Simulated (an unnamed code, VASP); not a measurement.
## One calculation of MgTe, two programs

The input INCAR:

```
SYSTEM = MgTe
PREC = Accurate
ENCUT = 520
EDIFF = 1E-7
ISMEAR = 0
SIGMA = 0.05
LREAL = .False.
LASPH = .True.
NELM = 100
ALGO = Normal
ISIF = 2
LWAVE = .False.
LCHARG = .False.
GGA = PE
NBANDS = 11
```

Contents of KPOINTS:

```
regular mesh
0
Gamma
  10 10 10
  0 0 0
```

The input POSCAR:

```
MgTe
1.0
    0.0334394462      2.9723952200      2.9723952200
    3.0058346662      0.0000000000      3.0058346662
    2.9723952200      2.9723952200      0.0334394462
Mg Te
1 1
Direct
    0.0000000000      0.0000000000      0.0000000000
    0.5000000000      0.5000000000      0.5000000000
```

Input for the unnamed code:

```yaml
crystal:
  lattice:
    - [0.0334394462, 2.97239522, 2.97239522]
    - [3.0058346662, 0.0, 3.0058346662]
    - [2.97239522, 2.97239522, 0.0334394462]
  atoms:
    - { symbol: Mg, position: [0.0, 0.0, 0.0] }
    - { symbol: Te, position: [0.5, 0.5, 0.5] }
basis:
  ecutwfc: 420
kpoints:
  mp_grid: { grid: [10, 10, 10] }
hamiltonian:
  xc: pbe
scf:
  occupations: { method: gaussian, width: 0.05 }
output:
  forces: true
  stress: true
  eigenvalues: true
```

Change from the starting cell: strain +0.0225 x Voigt [0, 0, 0, 0, 1, 0], atoms carried along.

Alike in both runs: task single point; functional PBE; k mesh 10 × 10 × 10; occupations gaussian, width 0.05 eV; no spin polarisation.

|  | VASP | unnamed code |
| --- | --- | --- |
| version | VASP 6.6.1 | unnamed code |
| potentials or method | VASP PAW PBE potentials, release 64 (Mg, Te) | scalar-relativistic, plane waves, PAW |
| plane-wave cutoff (eV) | 520 | 420 |
| valence electrons in the cell | 8 | 26 |

The unnamed code gave:

- gap on the k mesh at the Fermi level (eV): 0.34
- least direct gap on the mesh (eV): 2.08
- pressure (GPa): 0.7
- largest component of the traceless stress (GPa): 0.69

Problem. Which values does VASP return?

Solution. gap on the k mesh at the Fermi level (eV): 0.31; least direct gap on the mesh (eV): 2.07; pressure (GPa): 0.7; largest component of the traceless stress (GPa): 0.69.

The functional is the same, so the differences come from potentials, cutoffs and numerics. The two sets of potentials don't hold the same shells in valence.

Caveats: spin-orbit coupling is left out, which moves the levels of the heavy elements. A k mesh can miss the band edges.
